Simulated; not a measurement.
A crystal relaxed with r2SCAN+rVV10 in a PAW code has space group C2/m (No. 12) and a = 15.600 Å, b = 4.203 Å, c = 12.129 Å, β = 128.9°.

```tsv
atom	site	x	y	z
Te	4i	0.6979	0.0000	0.8167
Te	4i	0.5812	0.5000	0.8435
Xx	4i	0.1567	0.5000	0.1877
Xx	4i	0.6049	0.5000	0.4403
```

With r2SCAN the valence top lies at Γ–X (0.67 of the way from Γ) and the conduction bottom at V, 0.92 eV higher; the smallest vertical gap, at V, is 1.18 eV. The PBE gap is indirect, 0.68 eV (Γ–X (0.67 of the way from Γ) to V), below the direct gap of 0.93 eV at V. Meshes: r2SCAN 6×6×6, PBE 6×6×6.

Problem. Which element is Xx?
A. I
B. F
C. Br
D. Cl

Solution. A. Xx is I: an 8-atom cell of TeI (C2/m) from a materials database. Te has 2 Te at 2.93 Å and 2 I at 3.12 Å; Te has 1 I at 2.78 Å and 2 Te at 2.93 Å; I has 2 Te at 3.12 Å; I has 1 Te at 2.78 Å.

(Simulation; spin polarisation is off.)

No spin-orbit coupling is included; it can move band edges with weight on the heavy atoms by tenths of an eV.

Where an edge lies off the special points, it is a point of the mesh or the k point where a search put PBE's edge or least direct gap, reused for the other functionals, whose own edges may lie a little apart; PBE's own value is read along its path and can be a few hundredths of an eV high.

Time and hardware: 4 timed runs behind this (inputs of 8 atoms) needed 43 s to 5.1 min of wall time each, on 4 threads of Arm Neoverse V2. Among them: PBE band structure, 43 s; r2SCAN single point, 75 s; r2SCAN+rVV10 relaxation, 5.1 min. The times give a sense of scale, and aren't a controlled comparison. The hosts were shared, so the times are rough. The program was a development build.
